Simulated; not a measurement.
TlPF₆: do the settings matter for the field gradients?

This input was run with an electronic-structure code:

```yaml
crystal:
  lattice:
    - [7.94, 0.0, 0.0]
    - [0.0, 7.94, 0.0]
    - [0.0, 0.0, 7.94]
  atoms:
    - { symbol: Tl, position: [0.5, 0.5, 0.5] }
    - { symbol: Tl, position: [0.0, 0.5, 0.0] }
    - { symbol: Tl, position: [0.0, 0.0, 0.5] }
    - { symbol: Tl, position: [0.5, 0.0, 0.0] }
    - { symbol: P, position: [0.0, 0.0, 0.0] }
    - { symbol: P, position: [0.5, 0.0, 0.5] }
    - { symbol: P, position: [0.5, 0.5, 0.0] }
    - { symbol: P, position: [0.0, 0.5, 0.5] }
    - { symbol: F, position: [0.1313076258, 0.1433891794, 0.9313077443] }
    - { symbol: F, position: [0.3686923742, 0.8566108206, 0.4313077443] }
    - { symbol: F, position: [0.6313076258, 0.3566108206, 0.0686922557] }
    - { symbol: F, position: [0.8686923742, 0.6433891794, 0.5686922557] }
    - { symbol: F, position: [0.9313077443, 0.1313076258, 0.1433891794] }
    - { symbol: F, position: [0.4313077443, 0.3686923742, 0.8566108206] }
    - { symbol: F, position: [0.0686922557, 0.6313076258, 0.3566108206] }
    - { symbol: F, position: [0.5686922557, 0.8686923742, 0.6433891794] }
    - { symbol: F, position: [0.1433891794, 0.9313077443, 0.1313076258] }
    - { symbol: F, position: [0.8566108206, 0.4313077443, 0.3686923742] }
    - { symbol: F, position: [0.3566108206, 0.0686922557, 0.6313076258] }
    - { symbol: F, position: [0.6433891794, 0.5686922557, 0.8686923742] }
    - { symbol: F, position: [0.8686923742, 0.8566108206, 0.0686922557] }
    - { symbol: F, position: [0.6313076258, 0.1433891794, 0.5686922557] }
    - { symbol: F, position: [0.3686923742, 0.6433891794, 0.9313077443] }
    - { symbol: F, position: [0.1313076258, 0.3566108206, 0.4313077443] }
    - { symbol: F, position: [0.0686922557, 0.8686923742, 0.8566108206] }
    - { symbol: F, position: [0.5686922557, 0.6313076258, 0.1433891794] }
    - { symbol: F, position: [0.9313077443, 0.3686923742, 0.6433891794] }
    - { symbol: F, position: [0.4313077443, 0.1313076258, 0.3566108206] }
    - { symbol: F, position: [0.8566108206, 0.0686922557, 0.8686923742] }
    - { symbol: F, position: [0.1433891794, 0.5686922557, 0.6313076258] }
    - { symbol: F, position: [0.6433891794, 0.9313077443, 0.3686923742] }
    - { symbol: F, position: [0.3566108206, 0.4313077443, 0.1313076258] }
kpoints:
  mp_grid: { grid: [3, 3, 3] }
scf:
  occupations: { method: fermi_dirac, width: 0.02 }
hamiltonian:
  xc: pbe
  pseudopotentials: { kind: paw }
output:
  forces: true
  stress: true
  populations: true
  efg: { contact_densities: true }
total_charge: -1
```

It converged. Of its output the block on the nuclei alone is shown, without the SCF iterations, energies, forces and stress (one atom of each set):

```
--- PAW observables at the nuclei: V_zz in 10²¹ V/m², potentials from the cell's mean, atoms counted from 1 ---
  atom   1  Tl V_zz =    +1.020598   η = 0.0000   by run symmetry: allowed
            electrostatic potential = -17126.553102 V   contact ρ = 15284101.505807 e/Å³
  atom   5  P  V_zz =    -0.039368   η = 0.0000   by run symmetry: allowed
            electrostatic potential = -1484.470005 V   contact ρ = 16005.716527 e/Å³
  atom   9  F  V_zz =   +18.776605   η = 0.0701   by run symmetry: allowed
            electrostatic potential = -735.003884 V   contact ρ = 3128.717185 e/Å³
```

Problem. Can these gradients be trusted, and how do they compare with a run on standard settings?

Solution. Only as results of these settings. Against the standard input the change is `total_charge`: not typed → -1. A site carries the number of its first atom; V_zz in 10²¹ V/m².

```json
{"site": "Tl", "V_zz standard": "0.78", "η standard": "0.00", "V_zz here": "1.02", "η here": "0.00"}
{"site": "P", "V_zz standard": "-0.054", "η standard": "0.00", "V_zz here": "-0.039", "η here": "0.00"}
{"site": "F", "V_zz standard": "18.85", "η standard": "0.08", "V_zz here": "18.78", "η here": "0.07"}
```

The largest change of V_zz is on Tl, from 0.78 to 1.02. The changed cell holds a charge of -1 on a uniform background, so it isn't the neutral crystal. It has an odd number of electrons and no spin polarisation, so the extra carrier is shared by both spins and spread out, where a real one carries spin and can localise. The gap no longer holds the Fermi energy in the changed run, so its gradients also hang on the k-mesh and the smearing.

On the reference run: Spin–orbit coupling is left out, which by the program's warning shifts gradients at and beside Tl by some per cent, and by up to a factor of two.

Time and hardware: of two timed runs behind this (inputs of 32 atoms), the shorter needed 48 s of wall time and the longer 1.7 min, on one thread of Arm Neoverse V2. Launch command: `dft run input.yaml --threads 1 --pin off --max-ram 3072MiB --backend cpu --events-out ev --progress --plain --runs-dir out`. The hosts were shared, so the times are rough. The program was a development build.
